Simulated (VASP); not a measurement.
The system is KMnF3.

```xyz
5
Lattice="4.1893 0.0000 0.0000 0.0000 4.1893 0.0000 0.0000 0.0000 4.1893" Properties=species:S:1:pos:R:3 pbc="T T T"
Mn    0.0000    0.0000    0.0000
K     2.0947    2.0947    2.0947
F     0.0000    0.0000    2.0947
F     0.0000    2.0947    0.0000
F     2.0947    0.0000    0.0000
```

| Item | Value |
| --- | --- |
| Program | VASP 6.6.1 |
| Task | single point |
| Functional | PBEsol |
| Potentials or basis | VASP PAW PBE potentials, release 64 (Mn_pv, K_sv, F) |
| Cutoff | 520 eV |
| k mesh | 6 × 6 × 6 |
| Occupations | fermi-dirac, width 0.05 eV |
| Spin | collinear spin, ferromagnetic start |
| Starting moments | [4.0, 0.0, 0.0, 0.0, 0.0] μB |

On this cell: pressure -0.4 GPa; largest force zero by symmetry; net moment 5.00 μB per cell; site moments Mn +4.56; K +0.00; F +0.07 μB; band gap on the k mesh 1.09 eV, indirect (least direct gap 1.96 eV).

The same run follows on a disturbed copy (atoms moved at random, drawn with an rms of 0.05 Å):

```
CELL_PARAMETERS angstrom
4.18930 0.00000 0.00000
0.00000 4.18930 0.00000
0.00000 0.00000 4.18930
ATOMIC_POSITIONS crystal
Mn 0.00230 0.99593 0.00703
K 0.50119 0.49799 0.50639
F 0.99631 0.00010 0.50477
F 0.99040 0.50142 0.00030
F 0.49345 0.99289 0.99898
```

**Question.** What changes?

**Answer.** The energy moves by +1.5 meV/atom; pressure -0.3 GPa; largest force 0.275 eV/Å; net moment 5.00 μB per cell; site moments Mn +4.56; K +0.00; F +0.07 μB; band gap on the k mesh 1.09 eV, indirect (least direct gap 1.96 eV).

Forces in eV/Å, atoms in the order of the input:
```
Mn  -0.228  0.138 -0.066
K    0.004 -0.002  0.007
F   -0.006  0.015 -0.002
F    0.012 -0.188  0.029
F    0.219  0.037  0.032
```

Stress tensor (GPa, compression positive):
```
-0.23  0.00 -0.01
 0.00 -0.35  0.01
-0.01  0.01 -0.38
```

Caveats: the PAW data sets were made with another functional, which shifts forces and pressure a little; a cell with one magnetic atom can't hold antiferromagnetic order, which such compounds often take.

A k mesh can miss the band edges.

Of two timed runs behind this (PBEsol single point; inputs of 5 atoms), the shorter took 28 s of wall time and the longer 2.1 min, on 2 MPI ranks of AMD EPYC 9R45 (Zen 5). Launch command: `mpirun -np 2 vasp_std > vasp.out`. The hosts were shared with other jobs, which can slow a run.
